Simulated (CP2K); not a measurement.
The system is Cd3Se.

```
Cd Se
1.0
     6.73673    0.00000    0.00000
     4.26343    5.21600    0.00000
    -5.50008   -2.60800    2.88634
Cd Se
3 1
Cartesian
  5.5001 2.6080 0.0000
  2.1317 2.6080 1.4432
  3.3684 0.0000 1.4432
  0.0000 0.0000 0.0000
```

The cell comes from a database or a generator and needn't be the stable form of this composition.

```yaml
Program: CP2K 2026.2
Task: single point
Functional: PBEsol
Potentials_or_basis: POTENTIAL_UZH Cd GTH-PBE-q12, Se GTH-PBE-q6; TZVP-MOLOPT-PBE-GTH basis
Density_cutoff: 6123 eV
k_mesh: 9 × 9 × 9
Occupations: fermi-dirac, width 0.05 eV
Spin: no spin polarisation
```

On this cell: pressure -3.2 GPa; largest force under 0.003 eV/Å; band gap on the k mesh none (metal or under the smearing width).

The same run follows on a disturbed copy (atoms moved at random, drawn with an rms of 0.05 Å):

```xyz
4
Lattice="6.7367 0.0000 0.0000 4.2634 5.2160 0.0000 -5.5001 -2.6080 2.8863" Properties=species:S:1:pos:R:3 pbc="T T T"
Cd    5.4700    2.6384    0.0593
Cd    2.1730    2.6203    1.4498
Cd    3.3884    0.0095    1.4196
Se    0.0123    0.0002    0.0608
```

**Question.** What does the disturbed cell give?

**Answer.** The energy (extrapolated to zero smearing) moves by +0.5 meV/atom; pressure -3.2 GPa; largest force 0.117 eV/Å; band gap on the k mesh none (metal or under the smearing width).

Forces on the atoms (eV/Å):
```
Cd   0.031 -0.056 -0.001
Cd  -0.016  0.018 -0.114
Cd  -0.011 -0.028  0.084
Se  -0.004  0.065  0.031
```

Stress tensor (GPa, compression positive):
```
-2.25  0.76 -0.01
 0.76 -3.49  0.02
-0.01  0.02 -3.88
```

Caveats: the potentials were made for another functional, which shifts forces and pressure; the basis of atomic orbitals isn't converged, which shifts pressures, moduli and gaps.

Of two timed runs behind this (PBEsol single point; inputs of 4 atoms), the shorter took 75 s of wall time and the longer 2.3 min, on 3 MPI ranks of Arm Neoverse V1. Launch command: `OMP_NUM_THREADS=1 mpirun -n 3 cp2k.psmp -i cd3se_scf.inp -o cd3se_scf.out`. The hosts were shared with other jobs.
